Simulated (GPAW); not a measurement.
Runs of GPAW 26.7.0 on ZrS2. Symmetry: P-3m1, No. 164, trigonal system. Conventional cell: a = 3.691 Å, b = 3.691 Å, c = 6.041 Å, α = 90.00°, β = 90.00°, γ = 120.00°. Around Zr (site symmetry -3m) lie 6 S at 2.57 Å. Around S (site symmetry 3m) lie 3 Zr at 2.57 Å. The cell is a database's computed one.

```csv
task,level,potentials or basis,spin,U,cell,k mesh,cutoff (eV),smearing,maxiter,optimizer,fmax,max steps,response ecut,mesh quality,gap on the mesh (eV),pressure (GPa),relaxed volume (Å³/atom),largest force (eV/Å)
relaxation of cell and atoms,RPBE+D4,"the program's PAW data sets (release 1.2.1) made for this functional, pw",off,-,relaxed,8 × 8 × 5,600,fermi-dirac 0.05 eV,150,BFGS,0.02 eV/Å,100,-,not flagged,0.70,0.0,21.65,-
single point,LDA+U,"the program's PAW data sets (release 1.2.1) made for this functional, pw",off,Zr d U = 1 eV,as given,7 × 7 × 4,500,fermi-dirac 0.05 eV,120,-,-,-,-,not flagged,1.10,-4.2,-,0.26
band structure,SOGGA,"PAW data sets generated in the run's folder for this functional, pw","SOC, no magnetisation",-,as given,6 × 6 × 3,600,fermi-dirac 0.05 eV,150,-,-,-,-,not flagged,1.03,-2.9,-,(a)
band structure,mBEEF,"GPAW PAW data sets (gpaw-data 1.2.1), pw","SOC, no magnetisation",-,as given,6 × 6 × 3,600,fermi-dirac 0.05 eV,150,-,-,-,-,not flagged,(c),(b),-,0.26
relaxation of cell and atoms,mBEEF,"GPAW PAW data sets (gpaw-data 1.2.1), pw",off,-,relaxed,6 × 6 × 3,600,fermi-dirac 0.05 eV,150,LBFGS,0.01 eV/Å,60,-,not flagged,1.76,0.0,25.21,-
relaxation of cell and atoms,OLYP,"PAW data sets generated in the run's folder for this functional, pw",off,-,relaxed,6 × 6 × 3,600,fermi-dirac 0.05 eV,150,BFGS,0.02 eV/Å,60,-,not flagged,1.39,0.0,(d),0.01
```

Task: Fill in the values left out.

Result: (a) 0.19; (b) -0.2; (c) 1.58; (d) 32.05.

Caveats: an odd mesh through Γ misses points on the zone boundary, where band edges often lie (some runs); the real-space grid changes only in steps as the cell moves (some runs); spin-orbit coupling was added after a scalar SCF, so levels and gaps hold it while energy, forces, pressure and moments don't (some runs); this program's spin-orbit splittings come out too wide for heavy elements (some runs); the PAW data sets were made with another functional, which shifts forces and pressure a little (some runs); the cutoff is short for stress and forces, so pressures can be off by a GPa or more (some runs); the mesh misses the band edges, which the band path finds closer together (some runs).

A k mesh can miss the band edges, and rows without SOC leave out spin-orbit coupling on Zr.

Runs at the PBE level aren't shown here.

Wall times with 3 atoms in the input: LDA+U single point, 17 s; SOGGA band structure, 73 s; mBEEF band structure, 2.9 min; OLYP cell relaxation, 3.2 min; mBEEF cell relaxation, 18 min; RPBE+D4 cell relaxation, 18 min. They ran on one thread of various Arm Neoverse and Intel Xeon processors. This isn't a like-for-like benchmark. The hosts were shared with other jobs.
